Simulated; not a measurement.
# Cu3Pd (P4/mmm): reference runs

Aim: a first look at Cu3Pd with PBEsol, on the cell as given and on a disturbed one.

Program: an electronic-structure code. These are calculated values, not measurements. Logs are shortened: lines on timing, memory, paths and dates and some standing lists are left out, and cuts for length are marked.

## (1) The crystal as given

It takes space group P4/mmm (No. 123, tetragonal). The conventional cell has a = 3.697 Å, b = 3.697 Å, c = 3.659 Å, α = 90.00°, β = 90.00°, γ = 90.00°. Around Pd (site symmetry 4/mmm) lie 12 Cu at 2.60 to 2.61 Å. Around Cu (site symmetry 4/mmm) lie 8 Cu at 2.60 Å and 4 Pd at 2.61 Å. Around Cu (site symmetry mmm) lie 4 Pd at 2.60 Å and 8 Cu at 2.60 to 2.61 Å.

## (2) Single point, PBEsol

input.yaml

```yaml
crystal:
  lattice:
    - [3.697, 0.0, 0.0]
    - [0.0, 3.697, 0.0]
    - [0.0, 0.0, 3.659]
  atoms:
    - { symbol: Pd, position: [0.0, 0.0, 0.0] }
    - { symbol: Cu, position: [0.5, 0.5, 0.0] }
    - { symbol: Cu, position: [0.5, 0.0, 0.5] }
    - { symbol: Cu, position: [0.0, 0.5, 0.5] }
kpoints:
  mp_grid: { grid: [7, 7, 7] }
scf:
  occupations: { method: fermi_dirac, width: 0.05 }
hamiltonian:
  xc: pbesol
  pseudopotentials: { kind: all_electron, lapw: { basis_error: 0.001 } }
output:
  forces: true
  stress: true
  eigenvalues: true
  populations: true
```

Potentials or basis: all-electron LAPW, scalar-relativistic.

On the command line:

```console
dft run input.yaml --threads 2 --pin off --max-ram 8192MiB --backend cpu --events-out ev --progress --plain --runs-dir out
```

Standard output:

```text
Warning: RAYON_NUM_THREADS=2 ignored (pool sized by the plan → 2); use --threads N
Pd: projections on atomic orbitals take those of the free atom 1s2 2s2 2p6 3s2 3p6 3d10 4s2 4p6 4d10, of charge +0.00 (hamiltonian.pseudopotentials.projection_atoms)
Cu: projections on atomic orbitals take those of the free atom 1s2 2s2 2p6 3s2 3p6 3d10 4s1, of charge +0.00 (hamiltonian.pseudopotentials.projection_atoms)
LAPW: plane waves up to 8.766 Å⁻¹, error target 1.0e-3 eV per atom; small_component_spin mean_spin; Cu in spheres of 1.282 Å, 19 of its electrons in bands, Dirac shells []; Pd in spheres of 1.319 Å, 28 of its electrons in bands, Dirac shells [] (how accurate: hamiltonian.pseudopotentials.lapw.basis_error, Limitations)
Engine: dft, x86_64-unknown-linux-gnu
Pseudopotentials: kind: all_electron
Pseudopotential: Pd, LAPW, valence charge 28, lapw/all_electron/scalar/gaussian/Pd, Koelling and Harmon's equation, gaussian nucleus
Pseudopotential: Cu, LAPW, valence charge 19, lapw/all_electron/scalar/gaussian/Cu, Koelling and Harmon's equation, gaussian nucleus
Functional definition: PBEsol
  exchange = pbesol_x
  correlation = pbesol_c
Crystal: 4 atoms, lattice volume = 50.011 Å³
Basis set: ecut = 292.7517010854804 eV, 587 PW (Γ), exchange–correlation at level 2
Bands: 51, of which v1, the nominal top of the filled ones, is band 43 counted from 1 (42 counted from 0)
Symmetry: 16 space group operations
Space group: P4/mmm (ITA 123), of the structure as read, at distance tolerance 3.7e-5 Å
k-points: 40 of 343
Non-local potential: Pd, projectors of the file, none
Non-local potential: Cu, projectors of the file, none
Initial density: superposition of atomic densities (chi_scale 0.1, normalization cell, long waves kept (reshape's long-wave potential 0.00 eV rms))
Initial wavefunctions: plane waves of lowest kinetic energy (no species holds an atomic orbital)
Functional: x = pbesol(κ = 0.804, μ = 0.12345679012345678), c = pbesol(β = 0.046)
iter 1 solved again at ethr=3.47e-3 eV; its pass at ethr=1.00e-1 eV (dr2=2.95e0 eV) is discarded
SCF iter   1: F=—  HF=-272238.653180 eV  |F-HF|=—  |Δ(HF+E_count)|=         —  Δρ=6.89e-2  dr2=2.95e0  ethr=3.47e-3  ⟨swp⟩=2.0  Hψ=13881  notcnv=0
preconditioner: auto → Kerker (q_TF=auto, 2.980 Å⁻¹)  [metal: Δε(μ)=0.028 eV  Ē_g=9.814 eV  σ=0.050 eV  W_gap=0.14  n_scr=26 (ndim 8)  ℏωp=34.4 eV  f_vac=0.000  D(μ)=4.13/eV (n_scr^D=56)]
iter 2 solved again at ethr=2.16e-4 eV; its pass at ethr=3.47e-3 eV (dr2=1.84e-1 eV) is discarded
SCF iter   2: F=—  HF=-272238.239849 eV  |F-HF|=—  |Δ(HF+E_count)|=   4.13e-1  Δρ=2.06e-2  dr2=1.84e-1  ethr=2.16e-4  ⟨swp⟩=2.0  Hψ=10429  notcnv=0
SCF iter   3: F=—  HF=-272234.666146 eV  |F-HF|=—  |Δ(HF+E_count)|=    3.57e0  Δρ=1.31e-2  dr2=6.12e-2  ethr=2.16e-4  ⟨swp⟩=3.0  Hψ=6929  notcnv=0
SCF iter   4: F=—  HF=-272234.598289 eV  |F-HF|=—  |Δ(HF+E_count)|=   6.79e-2  Δρ=1.28e-2  dr2=1.25e-1  ethr=7.20e-5  ⟨swp⟩=2.0  Hψ=6091  notcnv=0
SCF iter   5: F=—  HF=-272234.564637 eV  |F-HF|=—  |Δ(HF+E_count)|=   3.37e-2  Δρ=8.08e-3  dr2=4.82e-2  ethr=7.20e-5  ⟨swp⟩=2.0  Hψ=5664  notcnv=0
SCF iter   6: F=—  HF=-272234.560854 eV  |F-HF|=—  |Δ(HF+E_count)|=   3.78e-3  Δρ=4.35e-3  dr2=1.75e-2  ethr=5.67e-5  ⟨swp⟩=2.0  Hψ=5703  notcnv=0
SCF iter   7: F=—  HF=-272234.555507 eV  |F-HF|=—  |Δ(HF+E_count)|=   5.35e-3  Δρ=2.25e-3  dr2=5.13e-3  ethr=2.06e-5  ⟨swp⟩=2.0  Hψ=5774  notcnv=0
SCF iter   8: F=—  HF=-272234.554694 eV  |F-HF|=—  |Δ(HF+E_count)|=   8.12e-4  Δρ=6.73e-4  dr2=3.71e-4  ethr=6.03e-6  ⟨swp⟩=2.0  Hψ=5858  notcnv=0
SCF iter   9: F=—  HF=-272234.554647 eV  |F-HF|=—  |Δ(HF+E_count)|=   4.70e-5  Δρ=3.05e-4  dr2=8.20e-5  ethr=4.37e-7  ⟨swp⟩=2.0  Hψ=5861  notcnv=0
SCF iter  10: F=—  HF=-272234.554636 eV  |F-HF|=—  |Δ(HF+E_count)|=   1.12e-5  Δρ=1.36e-4  dr2=2.12e-5  ethr=9.64e-8  ⟨swp⟩=2.0  Hψ=5861  notcnv=0
SCF iter  11: F=—  HF=-272234.554632 eV  |F-HF|=—  |Δ(HF+E_count)|=   4.52e-6  Δρ=4.33e-5  dr2=1.24e-6  ethr=2.50e-8  ⟨swp⟩=2.0  Hψ=5861  notcnv=0
SCF iter  12: F=—  HF=-272234.554631 eV  |F-HF|=—  |Δ(HF+E_count)|=   5.86e-7  Δρ=1.67e-5  dr2=1.25e-7  ethr=1.46e-9  ⟨swp⟩=2.0  Hψ=5861  notcnv=0
SCF iter  13: F=—  HF=-272234.554631 eV  |F-HF|=—  |Δ(HF+E_count)|=   1.94e-7  Δρ=7.64e-6  dr2=2.42e-8  ethr=1.47e-10  ⟨swp⟩=2.5  Hψ=5897  notcnv=0
SCF iter  14: F=-272234.554631 eV  HF=-272234.554631 eV  |F-HF|=4.25e-8  |Δ(HF+E_count)|=   7.11e-8  Δρ=3.41e-6  dr2=5.95e-9  ethr=2.84e-11  ⟨swp⟩=2.0  Hψ=5861  notcnv=0
SCF 1 converged in 14 iterations: F = -272234.554631 eV  dr2 = 5.95e-9
SCF converged after 14 iterations
Free energy (F): -272234.554631 eV
Harris-Foulkes:  -272234.554631 eV  (|F-HF|=4.25e-8)
Internal energy: -272234.542978 eV  (E = F + TS)
E sigma→0 (E₀):  -272234.548804 eV
Entropy (-TS):   -0.011653 eV (-2.913 meV/atom)
Fermi energy:    17.821216 eV
--- Per-component energies (eV) ---
  E_band       = -4234.393918
  E_kinetic    = 280511.694804
  E_xc         = -9266.233410
  E_electrostatic = -543480.004371  (all electrons and nuclei)
  E_smearing   = -0.011653  (= −TS)
  E_closure    = 0.000000  (closes the sum)
  E_atoms      = -272216.727373  (free atoms, spherical and without spin; not in F)
  Σ components = -272234.554631   (vs F -272234.554631, Δ=0.00e0)
  Basis errors (estimates in eV, not in F): energy 2.3e-4 per atom: plane waves 2.0e-4 (1.0e-4 summed), levels above the bands 2.0e-113, relativity 9.0e-9, radial functions 2.4e-5, core shells 2.1e-7; eigenvalues (radial functions only) 1.2e-6; not estimated: angular momenta, meshes, grids; target (lapw.basis_error) 1.0e-3; muffin-tin radii Cu 1.282 Å, Pd 1.319 Å
--- Forces (eV/Å), atoms counted from 1 ---
  atom   1  Pd    -0.00000000    -0.00000000     0.00000000
  atom   2  Cu    -0.00000000    -0.00000000     0.00000000
  atom   3  Cu    -0.00000000     0.00000000     0.00000000
  atom   4  Cu    -0.00000000     0.00000000     0.00000000
  max |Σ_I F_I| component: 9.86e-30 eV/Å
--- Stress (GPa, compression-positive) ---
       -4.084659       0.000000       0.000000
        0.000000      -4.084659       0.000000
        0.000000       0.000000      -3.604120
  P = ⅓ Tr σ = -3.9245 GPa (-39.245 kbar)
--- Band table (eV; the first three rows and the last of 40) ---
  k-point 0: bands = ["-306.6619", "-306.6619", "-306.6617", "-306.6519", "-306.6516", "-94.0429", "-94.0290", "-94.0245", "-66.2933", "-51.6119", "-51.6033", "-51.6033", "-51.5499", "-51.5499", "-51.5440", "-51.5372", "-51.5358", "-51.5358", "-32.0541", "-32.0540", "-32.0540", "9.0958", "12.6395", "12.6442", "13.3882", "13.3928", "13.3928", "13.5023", "15.1146", "15.1146", "15.1716", "16.0128", "16.0601", "16.5222", "16.6312", "16.6486", "16.6486", "16.9937", "17.0030", "17.3945", "17.4410", "17.4410", "19.7595", "19.7595", "19.9728", "26.0148", "26.0496", "26.2964", "29.8325", "29.8325", "29.9404"]
  k-point 1: bands = ["-306.6619", "-306.6619", "-306.6617", "-306.6519", "-306.6516", "-94.0425", "-94.0294", "-94.0245", "-66.2932", "-51.6097", "-51.6017", "-51.6017", "-51.5512", "-51.5512", "-51.5441", "-51.5395", "-51.5362", "-51.5362", "-32.0558", "-32.0540", "-32.0540", "9.3472", "12.7428", "12.7597", "13.4623", "13.4765", "13.4765", "13.5769", "15.0868", "15.1792", "15.1792", "15.9908", "16.0385", "16.3688", "16.3688", "16.4565", "16.6314", "16.8699", "16.9179", "17.0482", "17.0482", "17.3892", "18.8370", "20.5166", "20.5166", "26.0049", "26.0544", "27.8854", "29.4209", "29.5502", "29.5502"]
  k-point 2: bands = ["-306.6619", "-306.6619", "-306.6617", "-306.6519", "-306.6516", "-94.0416", "-94.0303", "-94.0245", "-66.2932", "-51.6041", "-51.5975", "-51.5975", "-51.5547", "-51.5547", "-51.5454", "-51.5443", "-51.5368", "-51.5368", "-32.0595", "-32.0541", "-32.0541", "10.0753", "12.8364", "13.0665", "13.6665", "13.7258", "13.7258", "13.8065", "14.8580", "15.3689", "15.3689", "15.6464", "15.6464", "15.8073", "16.0967", "16.2574", "16.4161", "16.5527", "16.5527", "16.6318", "16.7582", "17.1388", "17.3781", "22.0446", "22.0446", "25.8856", "26.1773", "27.9433", "27.9433", "28.5604", "29.4838"]
  k-point 39: bands = ["-306.6619", "-306.6619", "-306.6617", "-306.6519", "-306.6516", "-94.0405", "-94.0281", "-94.0278", "-66.2927", "-51.6366", "-51.5786", "-51.5785", "-51.5693", "-51.5678", "-51.5622", "-51.5291", "-51.5289", "-51.5233", "-32.0603", "-32.0593", "-32.0592", "12.4829", "12.5978", "12.6021", "13.5593", "14.8611", "14.9235", "15.0161", "15.1152", "15.1530", "15.1530", "15.1857", "15.2401", "16.0250", "16.1254", "16.1331", "16.5244", "16.7570", "16.7729", "16.7827", "16.9473", "16.9542", "18.0090", "18.2460", "18.2549", "22.8737", "22.9089", "23.1933", "24.1969", "36.2882", "36.4592"]
--- Löwdin populations: 4 sites ---
  site symbol       q [e]
     0     Pd     45.5168
     1     Cu     28.9161
     2     Cu     28.9250
     3     Cu     28.9250
  spilling = 0.005392 (of n_electrons = 133.000000)
```

Run time: 12 s. Hardware: 2 threads of AMD EPYC 9R45 (Zen 5), shared host; peak memory 0.58 GiB.

Results:

- Free energy: -272234.5546 eV
- Pressure: -3.9 GPa
- Band gap on the k mesh: none (metal or under the smearing width)

Levels at points of the mesh, in eV from the Fermi level:
| k point | band 38 | band 39 | band 40 | band 41 | band 42 | band 43 | band 44 | band 45 | band 46 | band 47 |
| --- | --- | --- | --- | --- | --- | --- | --- | --- | --- | --- |
| (0.00, 0.00, 0.00) | -0.83 | -0.82 | -0.43 | -0.38 | -0.38 | 1.94 | 1.94 | 2.15 | 8.19 | 8.23 |

## (3) Single point, PBEsol (atoms moved at random, drawn with an rms of 0.05 Å)

input.yaml: that of step 2 with these lines changed.

```diff
@@ -6,6 +6,6 @@
   atoms:
-    - { symbol: Pd, position: [0.0, 0.0, 0.0] }
-    - { symbol: Cu, position: [0.5, 0.5, 0.0] }
-    - { symbol: Cu, position: [0.5, 0.0, 0.5] }
-    - { symbol: Cu, position: [0.0, 0.5, 0.5] }
+    - { symbol: Pd, position: [-0.008928, 0.010984, 0.004227] }
+    - { symbol: Cu, position: [0.488806, 0.489425, -0.003862] }
+    - { symbol: Cu, position: [0.503295, -0.008996, 0.502296] }
+    - { symbol: Cu, position: [-0.001624, 0.485121, 0.493625] }
 kpoints:
```

Potentials or basis: all-electron LAPW, scalar-relativistic.

On the command line:

```console
dft run input.yaml --threads 2 --pin off --max-ram 8192MiB --backend cpu --events-out ev --progress --plain --runs-dir out
```

Standard output:

```text
Warning: RAYON_NUM_THREADS=2 ignored (pool sized by the plan → 2); use --threads N
Pd: projections on atomic orbitals take those of the free atom 1s2 2s2 2p6 3s2 3p6 3d10 4s2 4p6 4d10, of charge +0.00 (hamiltonian.pseudopotentials.projection_atoms)
Cu: projections on atomic orbitals take those of the free atom 1s2 2s2 2p6 3s2 3p6 3d10 4s1, of charge +0.00 (hamiltonian.pseudopotentials.projection_atoms)
LAPW: plane waves up to 9.142 Å⁻¹, error target 1.0e-3 eV per atom; small_component_spin mean_spin; Cu in spheres of 1.236 Å, 19 of its electrons in bands, Dirac shells []; Pd in spheres of 1.270 Å, 28 of its electrons in bands, Dirac shells [] (how accurate: hamiltonian.pseudopotentials.lapw.basis_error, Limitations)
[... 3 set-up lines as earlier in the session ...]
[... 65 lines left out ...]
  k-point 1: bands = ["-306.6637", "-306.6629", "-306.6623", "-306.6535", "-306.6526", "-94.0426", "-94.0298", "-94.0236", "-66.2978", "-51.6096", "-51.6020", "-51.6003", "-51.5521", "-51.5516", "-51.5460", "-51.5391", "-51.5369", "-51.5345", "-32.0637", "-32.0598", "-32.0572", "9.3485", "12.7340", "12.7534", "13.4456", "13.4696", "13.4807", "13.5812", "15.0783", "15.1711", "15.1853", "15.9814", "16.0358", "16.3516", "16.3603", "16.4618", "16.6303", "16.8206", "16.9048", "17.0519", "17.0957", "17.3844", "18.8436", "20.5240", "20.5429", "25.9765", "26.0358", "27.8743", "29.4411", "29.5771", "29.5985"]
  k-point 2: bands = ["-306.6637", "-306.6629", "-306.6623", "-306.6535", "-306.6526", "-94.0417", "-94.0307", "-94.0236", "-66.2977", "-51.6044", "-51.5974", "-51.5960", "-51.5562", "-51.5549", "-51.5480", "-51.5428", "-51.5377", "-51.5349", "-32.0672", "-32.0599", "-32.0574", "10.0768", "12.8306", "13.0569", "13.6458", "13.7020", "13.7216", "13.8291", "14.8510", "15.3521", "15.3741", "15.6190", "15.6372", "15.8132", "16.0858", "16.2561", "16.3864", "16.5552", "16.5961", "16.6369", "16.7651", "17.1547", "17.3786", "22.0449", "22.0517", "25.8573", "26.1531", "27.9639", "27.9796", "28.5781", "29.4765"]
  k-point 171: bands = ["-306.6637", "-306.6629", "-306.6623", "-306.6535", "-306.6526", "-94.0413", "-94.0297", "-94.0250", "-66.2976", "-51.6112", "-51.5915", "-51.5796", "-51.5670", "-51.5556", "-51.5505", "-51.5444", "-51.5386", "-51.5345", "-32.0663", "-32.0639", "-32.0586", "11.5123", "12.5707", "13.5547", "13.8679", "13.9790", "14.1860", "14.3177", "14.5743", "14.8036", "14.9767", "15.2178", "15.3046", "15.5616", "15.8038", "15.9237", "15.9767", "16.2947", "16.3990", "16.5696", "16.7288", "16.8764", "17.1324", "22.2158", "22.5087", "24.0805", "24.3036", "28.4576", "29.0715", "30.0591", "30.3523"]
--- Löwdin populations: 4 sites ---
  site symbol       q [e]
     0     Pd     45.5172
     1     Cu     28.9162
     2     Cu     28.9247
     3     Cu     28.9253
  spilling = 0.005388 (of n_electrons = 133.000000)
```

It took 95 s on 2 threads of AMD EPYC 9R45 (Zen 5), shared host; peak memory 1.2 GiB.

Results:

```
Free energy            : -272234.5032 eV
Pressure               : -3.3 GPa
Largest force          : 0.931 eV/Å
Band gap on the k mesh : none (metal or under the smearing width)
```

Forces in eV/Å, atoms in the order of the input:
```
Pd   0.187 -0.880 -0.242
Cu   0.123  0.401  0.028
Cu  -0.268 -0.072 -0.014
Cu  -0.041  0.551  0.228
```

Levels at points of the mesh, in eV from the Fermi level:
| k point | band 40 | band 41 | band 42 | band 43 | band 44 | band 45 | band 46 | band 47 |
| --- | --- | --- | --- | --- | --- | --- | --- | --- |
| (0.00, 0.00, 0.00) | -0.44 | -0.40 | -0.39 | 1.95 | 1.98 | 2.16 | 8.16 | 8.20 |
